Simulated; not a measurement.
# NbB: the cost of one run

Program: an electronic-structure code. Level of theory: DFT PBE, scalar-relativistic, plane waves, PAW. These are calculated values, not measurements.

1 further run of the same task is left out (set aside as unsound or not needed).

## 1. The starting structure

Symmetry: Cmcm, No. 63, orthorhombic system. The conventional cell has a = 3.298 Å, b = 8.724 Å, c = 3.166 Å, α = 90.00°, β = 90.00°, γ = 90.00°. Around Nb (site symmetry m2m) lie 7 B at 2.41 to 2.60 Å. B (site symmetry m2m) is surrounded by 2 B at 1.86 Å and 7 Nb at 2.41 to 2.60 Å.

Coordinates:

```cif
data_structure
_symmetry_space_group_name_H-M 'Cmcm'
_symmetry_Int_Tables_number 63
_cell_length_a 3.2980
_cell_length_b 8.7240
_cell_length_c 3.1660
_cell_angle_alpha 90.000
_cell_angle_beta 90.000
_cell_angle_gamma 90.000
_cell_volume 91.09
loop_
_atom_site_label
_atom_site_type_symbol
_atom_site_symmetry_multiplicity
_atom_site_Wyckoff_symbol
_atom_site_fract_x
_atom_site_fract_y
_atom_site_fract_z
_atom_site_occupancy
Nb1 Nb 4 c 0.00000 0.14600 0.25000 1
B1 B 4 c 0.00000 0.44400 0.25000 1
```

The structure comes from the Crystallography Open Database.

## 2. A change within a subgroup

Against the listed cell: strain xx, yy, zz, yz, xz, xy = +5.8, -0.3, -0.1, +0.0, +0.0, +0.0 %; atoms moved by 0.10 Å root mean square, at most 0.12 Å.

File input.yaml:

```yaml
crystal:
  lattice:
    - [1.74454306, -4.34743092, 0.0]
    - [1.74454306, 4.34743092, 0.0]
    - [0.0, 0.0, 3.16353052]
  atoms:
    - { symbol: Nb, position: [0.8517408654, 0.1482591346, 0.7733503071] }
    - { symbol: Nb, position: [0.1482591346, 0.8517408654, 0.2733503071] }
    - { symbol: B, position: [0.5666800383, 0.4333199617, 0.7266496929] }
    - { symbol: B, position: [0.4333199617, 0.5666800383, 0.2266496929] }
basis:
  ecutwfc: 420
kpoints:
  mp_grid: { grid: [14, 14, 14] }
hamiltonian:
  xc: pbe
scf:
  occupations: { method: gaussian, width: 0.1 }
output:
  forces: true
  stress: true
  eigenvalues: true
  populations: true
```

Started as:

```bash
> dft run input.yaml --threads 1 --pin off --max-ram 1331MiB --backend cpu --events-out ev --progress --plain --runs-dir out
```

What time and memory should one allow on 1 thread of an Arm CPU, shared host?

About 58 s, with a peak of 0.65 GiB.
